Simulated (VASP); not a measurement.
Here is a VASP 6.6.1 calculation.

File INCAR:

```
SYSTEM = CuPt3
PREC = Accurate
ENCUT = 520
EDIFF = 1E-6
ISMEAR = 0
SIGMA = 0.1
LREAL = .FALSE.
LASPH = .TRUE.
NELM = 60
ALGO = Fast
ISIF = 2
LWAVE = .FALSE.
LCHARG = .FALSE.
GGA = PE
NBANDS = 28
```

KPOINTS

```
Automatic mesh
0
G
  12 12 12
  0 0 0
```

Contents of POSCAR:

```
CuPt3
1.0
    3.7270148908      0.0000000000      0.0000000000
    0.0000000000      3.7270148908      0.0000000000
    0.0000000000      0.0000000000      3.7270148908
Cu Pt
1 3
Direct
    0.0000000000      0.0000000000      0.0000000000
    0.0000000000      0.5000000000      0.5000000000
    0.5000000000      0.0000000000      0.5000000000
    0.5000000000      0.5000000000      0.0000000000
```

Potentials or basis: VASP PAW PBE potentials, release 64 (Cu, Pt).

Launch:

```bash
$ cat potpaw_PBE.64/Cu/POTCAR potpaw_PBE.64/Pt/POTCAR > POTCAR
$ mpirun -np 1 vasp_std > vasp.out
```

Q: Predict the band gap on the k mesh.

A: None (metal or under the smearing width).

Q: What does it give for the pressure?

A: 42.0 GPa.

Caveat: so large a pressure means that the cell lies far from this level's equilibrium, or that cutoff or potentials fall short. Spin-orbit coupling is left out, which matters for the levels of Pt.

Timing: the PBE single point behind this (4 atoms in its input) took 2.1 min of wall time on one MPI rank of Intel Xeon Platinum 8559C (Emerald Rapids). The host was shared, so the time is rough.
